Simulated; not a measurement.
Crystal: Sn2Ir.

```
CELL_PARAMETERS angstrom
0.00000 3.16900 3.16900
3.16900 0.00000 3.16900
3.16900 3.16900 0.00000
ATOMIC_POSITIONS crystal
Ir 0.00000 0.00000 0.00000
Sn 0.75000 0.75000 0.75000
Sn 0.25000 0.25000 0.25000
```

Base run:

| Property | Result |
| --- | --- |
| Program | unnamed code |
| Functional | BLYP |
| Potentials or basis | built-in PAW |
| Cutoff | 420 eV (not typed: the program's choice for these potentials) |
| k mesh | 7 × 7 × 7 |
| Occupations | methfessel-paxton, width 0.2 eV |
| Spin | no spin polarisation |

Its results: band gap on the k mesh none (metal or under the smearing width); pressure 12.7 GPa.

Q: The run is repeated on the same cell with these changes: functional from BLYP to LDA; occupations from methfessel-paxton, width 0.2 eV to gaussian, width 0.02 eV. What comes out?

A: Band gap on the k mesh none (metal or under the smearing width); pressure -2.8 GPa.

Caveats: the PAW data sets come from PBE, with cores solved anew for the run's functional, which leaves a small shift of forces and pressure.

Timing: of two timed runs behind this (inputs of 3 atoms), the shorter took 1 s of wall time and the longer 2.2 s, on 2 threads of Arm Neoverse V2. For example: LDA single point, 1 s. The hosts were shared, and the program was a development build.
